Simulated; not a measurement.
A series in volume scale on ScS

Periodic Kohn-Sham DFT of a crystal at fixed atoms, scaled to volume_scale times the given cell; pressure positive in compression, energy less spherical unpolarised free atoms, largest_vzz the field gradient of largest size among the nuclei. The results are calculated, by an electronic-structure code.

The cell before it is scaled or strained (space group Fm-3m, No. 225):
```
cell vectors (Å)
   0.0000     2.6088     2.6088
   2.6088     0.0000     2.6088
   2.6088     2.6088     0.0000
atoms (fractions of the cell vectors)
Sc  0.50000  0.50000  0.50000
S   0.00000  0.00000  0.00000
```

Settings of every row: method frozen-core PAW; functional PBE; relativity scalar; k mesh 11x11x11; filling fermi-dirac; smearing width 0.05 eV; wave cutoff 420 eV; paw set soft_2.

Atom start moment: 0 on all atoms.

Limits: the cell comes from a prototype or a list of computed structures and needn't be the stable phase.

```
row  volume scale  V (Å³/atom)  pressure (GPa)
  1        0.9405       16.699           6.996
  2          0.97       17.222               ?
  3             1       17.755            0.03
  4          1.03       18.288          -2.733
  5          1.06        18.82          -5.089
```

Question: what pressure should row 2 give?

Worked fit of pressure. Take u = (V_r/V)^(2/3) − 1 with V_r = 18.021 Å³ an atom, which is twice the finite (Eulerian) strain; such expansions in the strain, on which the Birch-Murnaghan equation of state is built, carry the rest volume and the bulk modulus. The shown rows have u = 0.0521, 0.00996, -0.00976, -0.02851. Least squares give pressure = −1.405 + 140.494 × u + 398.13 × u² GPa; a straight line predicts inner rows, each left out in turn, worse (root mean square 0.39 against 0.011 GPa). The rows lie off it by 0.001, -0.004, 0.005, -0.002 (root mean square 0.0034 GPa). The pressure vanishes at u = 0.0097, or V = 17.76 Å³ an atom, and there the bulk modulus at fixed shape and fractions is B = −V dP/dV = (2/3)(1 + u) dP/du = 99.8 GPa. The withheld row has u = 0.0307, so the fit gives −1.405 + 140.494 × (0.0307) + 398.13 × (0.0307)² = 3.283 GPa.

The calculation gave 3.268 GPa. The fit lies 0.015 GPa (0.12 % of the column's range) above it; its largest miss of a shown row is 0.005 GPa.

Cost: 5 timed runs behind this (inputs of 2 atoms) took 2 to 10 s of wall time each (median 2.2 s), on one thread (processor not recorded). The program was a development build.
